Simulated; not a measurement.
**TlI (Cmcm), an elastic constant from a strain scan**

Theory: DFT PBE+D3(BJ), scalar-relativistic, plane waves, PAW. Cutoff 420 eV, Γ-centred 6×6×6 k-points, Gaussian smearing of 0.05 eV. Spin–orbit coupling is left out, which can shift energies with elements as heavy as these. No spin polarisation. Energies are free energies at this smearing, counted from the undisturbed cell; pressure is positive in compression.

The undisturbed cell (as given, not relaxed at this level; it stands at -0.1 GPa, and it needn't be the usual structure):

```
Tl I
1.0
     2.29100   -6.46000    0.00000
     2.29100    6.46000    0.00000
     0.00000    0.00000    5.25100
Tl I
2 2
Direct
  0.60800 0.39200 0.25000
  0.39200 0.60800 0.75000
  0.86670 0.13330 0.25000
  0.13330 0.86670 0.75000
```

The cell is strained by ε times the Voigt pattern (0, 1, 0, 0, 0, 0) (xx, yy, zz, yz, xz, xy; engineering shear) with fractional coordinates fixed. The cell holds 4 atoms in V0 = 155.43 Å³. The stress column is τ = (1/V0) dE/dε, got from the stress tensor σ (compression positive) at each point as −det(1 + εP) σ : P(1 + εP)⁻¹, with P the pattern as a tensor.

```csv
ε,ΔE (meV/atom),τ (GPa)
-0.0200,1.420,-0.739
-0.0100,0.193,-0.284
0.0000,0.000,0.118
0.0050,0.255,0.300
0.0150,1.389,0.629
0.0200,?,?
```

**Question.** Which combination of elastic constants does this scan measure, and how large is it?

**Answer.** For small ε, τ = τ0 + Kε with K = pᵀCp, which for this pattern is C22 in the Cartesian frame shown. The parabola through τ at ε = -0.0100, 0 and 0.0050 has slope K = 38 GPa at zero. The energies per cell, E = NΔE, of the same two points give K = 2[E(ε₊)/ε₊ − E(ε₋)/ε₋]/[(ε₊ − ε₋)V0] = 39 GPa, in agreement. These are clamped-ion values.

**Question.** Predict the withheld row at ε = 0.0200 from the harmonic law, and compare.

**Answer.** ΔE = V0(τ0 ε + Kε²/2)/N = 2.398 meV/atom and τ = 0.87 GPa. The calculation gives 2.242 meV/atom and 0.78 GPa: the energy lies 7 % below the harmonic value, as bonds soften when stretched.

Forces appear on the atoms along this scan, and letting them relax would lower the energy and soften the response.

Run times: 6 of the runs behind this (PBE+D3(BJ) single point; inputs of 4 atoms) took 7 to 7.9 s of wall time each (median 7.5 s), on one thread (processor not recorded). Launch command: `dft run input.yaml --threads 1 --pin off --max-ram 1228MiB --backend cpu --events-out ev --progress --plain --runs-dir out`. The program was a development build.
